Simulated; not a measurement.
# Calculated with an electronic-structure code: Sr$_{2}$ZnN$_{2}$, relaxation

Launch command:

```bash
dft run input.yaml --threads 2 --pin off --max-ram 2560MiB --backend cpu --events-out ev --progress --plain --runs-dir out
```

The input file (plane waves):

```yaml
crystal:
  lattice:
    - [0.0, 3.880787, 0.0]
    - [3.880787, 0.0, 0.0]
    - [1.940393, 1.940393, -6.507724]
  atoms:
    - { symbol: Sr, position: [0.3409, 0.3409, 0.3182] }
    - { symbol: Sr, position: [0.6591, 0.6591, 0.6818] }
    - { symbol: Zn, position: [0.0, 0.0, 0.0] }
    - { symbol: "N", position: [0.1449, 0.1449, 0.7102] }
    - { symbol: "N", position: [0.8551, 0.8551, 0.2898] }
  symmetry: { tolerance: 0.0003 }
kpoints:
  mp_grid: { grid: [7, 7, 7], shift: [0, 0, 0] }
magnetization:
  spin_polarized: false
scf:
  occupations: { method: fermi_dirac, width: 0.0122 }
  lower_state_search: "off"
hamiltonian:
  pseudopotentials: { kind: paw }
  xc: r2scan
basis:
  ecutwfc: 500
  fft_grid_basis: typed
relax:
  max_steps: 40
  cell: { p_target: 0.0 }
  f_tol: 0.03
output:
  forces: true
  stress: true
  eigenvalues: true
  bader: true
  populations: true
  elf: true
  write_potential: true
  volumetric_format: npy
  dos:
    e_range: [-12, 8]
    de: 0.05
    projected: { site_lists: { "N": ["N"], Sr: [Sr], Zn: [Zn] } }
  write_density: true
checkpoint:
  read: saved_state
```

Origin of the cell: a database entry, scaled a little.

The saved state is a converged single point of the same cell.

Steps («new basis» is an SCF on plane waves selected anew at the same cell):

```tsv
step	ΔF (meV/atom)	max force component (eV/Å)	P (GPa)	volume (Å³)	SCF iterations	step was
1	0.0	0.958	-3.25	98.01	5	accepted
2	-6.3	0.660	1.00	92.88	8	accepted
3	-13.4	0.383	0.39	93.68	8	accepted
4	-15.8	0.047	-0.39	95.45	7	accepted
5	-16.0	0.003	0.01	94.83	6	accepted
6	-16.0	0.002	0.00	94.83	5	accepted
7	-15.9	0.002	0.00	94.83	6	new basis
```

Step 1, with forces in eV/Å:

```xyz
5
Lattice="0.000 3.881 0.000 3.881 0.000 0.000 1.940 1.940 -6.508" Properties=species:S:1:pos:R:3:forces:R:3 pbc="T T T" step=1
Sr    1.940    1.940   -2.071    0.000    0.000   -0.061
Sr    3.881    3.881   -4.437    0.000    0.000    0.061
Zn    0.000    0.000    0.000    0.000    0.000    0.000
N     1.940    1.940   -4.622    0.000    0.000   -0.958
N     3.881    3.881   -1.886    0.000    0.000    0.958
```

Step 2, with forces in eV/Å:

```xyz
5
Lattice="0.000 3.796 0.000 3.796 0.000 0.000 1.898 1.898 -6.446" Properties=species:S:1:pos:R:3:forces:R:3 pbc="T T T" step=2
Sr    1.898    1.898   -2.075    0.000    0.000    0.269
Sr    3.796    3.796   -4.370    0.000    0.000   -0.269
Zn    0.000    0.000    0.000    0.000    0.000    0.000
N     1.898    1.898   -4.592    0.000    0.000   -0.660
N     3.796    3.796   -1.854    0.000    0.000    0.660
```

Step 3, with forces in eV/Å:

```xyz
5
Lattice="0.000 3.837 0.000 3.837 0.000 0.000 1.919 1.919 -6.363" Properties=species:S:1:pos:R:3:forces:R:3 pbc="T T T" step=3
Sr    1.919    1.919   -1.994    0.000    0.000   -0.189
Sr    3.837    3.837   -4.368    0.000    0.000    0.189
Zn    0.000    0.000    0.000    0.000    0.000    0.000
N     1.919    1.919   -4.530    0.000    0.000   -0.383
N     3.837    3.837   -1.833    0.000    0.000    0.383
```

Step 4, with forces in eV/Å:

```xyz
5
Lattice="0.000 3.863 0.000 3.863 0.000 0.000 1.932 1.932 -6.396" Properties=species:S:1:pos:R:3:forces:R:3 pbc="T T T" step=4
Sr    1.932    1.932   -2.033    0.000    0.000    0.041
Sr    3.863    3.863   -4.362    0.000    0.000   -0.041
Zn    0.000    0.000    0.000    0.000    0.000    0.000
N     1.932    1.932   -4.576    0.000    0.000    0.047
N     3.863    3.863   -1.820    0.000    0.000   -0.047
```

Step 7, with forces in eV/Å:

```xyz
5
Lattice="0.000 3.854 0.000 3.854 0.000 0.000 1.927 1.927 -6.385" Properties=species:S:1:pos:R:3:forces:R:3 pbc="T T T" step=7
Sr    1.927    1.927   -2.024    0.000    0.000    0.002
Sr    3.854    3.854   -4.361    0.000    0.000   -0.002
Zn    0.000    0.000    0.000    0.000    0.000    0.000
N     1.927    1.927   -4.565    0.000    0.000   -0.002
N     3.854    3.854   -1.820    0.000    0.000    0.002
```

```
Free energy lowered by  : 15.9 meV/atom
Volume change           : -3.25 %
Final pressure          : 0.00 GPa
Relaxation steps listed : 7
Gap on the mesh         : 1.14 eV
```

Caveats: the relaxation held the start's symmetry, so the end may be a saddle point.

The run took 57 s of wall time on 2 CPU thread(s) of a shared host, from a saved density.
